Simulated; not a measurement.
# Ba3PbO, a database entry at a rescaled volume

```yaml
crystal:
  lattice:
    - [5.54157, 0.00000, 0.00000]
    - [0.00000, 5.54157, 0.00000]
    - [0.00000, 0.00000, 5.54157]
  atoms:
    - { symbol: Pb, position: [0.50000, 0.50000, 0.50000] }
    - { symbol: Ba, position: [0.50000, 0.00000, 0.00000] }
    - { symbol: Ba, position: [0.00000, 0.50000, 0.00000] }
    - { symbol: Ba, position: [0.00000, 0.00000, 0.50000] }
    - { symbol: O, position: [0.00000, 0.00000, 0.00000] }
```

The numbers come from plane-wave PAW DFT: PBE, no spin polarisation, 420 eV, 6×6×6 Γ-centred k points, gaussian occupations (width 0.0411 eV). Nothing was relaxed.

Q: Is it stable against the elements?

A: -1.39 eV an atom against the elements' usual phases (free molecules for gases, crystals otherwise, with no correction for O₂ or N₂), so it is bound against them; other compounds may still compete. Relaxing would lower it.

Q: What do density and ELF say about some of the short contacts?

A: Ba–O at 2.77 Å: least valence density 0.21 e/Å³ and ELF 0.12 there. Pb–Ba at 3.92 Å: least valence density 0.08 e/Å³ and ELF 0.19 there. Both are smooth PAW fields, read partly inside the augmentation spheres.

Q: Is the cell too large or too small?

A: The pressure is -0.4 GPa (compression positive), so with the atoms held at these fractions the cell is close to zero pressure.

Q: Metal or insulator?

A: It is a metal on this mesh, though the bands barely overlap, with about 0.28 states/eV a cell as the mean within 0.25 eV of the Fermi level.

Q: How is the charge shared?

A: Bader charges in e: Ba +1.13, Pb -1.94, O -1.45. In the mean Ba gives up most and Pb takes most.

Origin: a database entry at a rescaled volume.

Run time: the run behind this (5 atoms in its input) took 40 s on one thread (processor not recorded). The program was a development build.
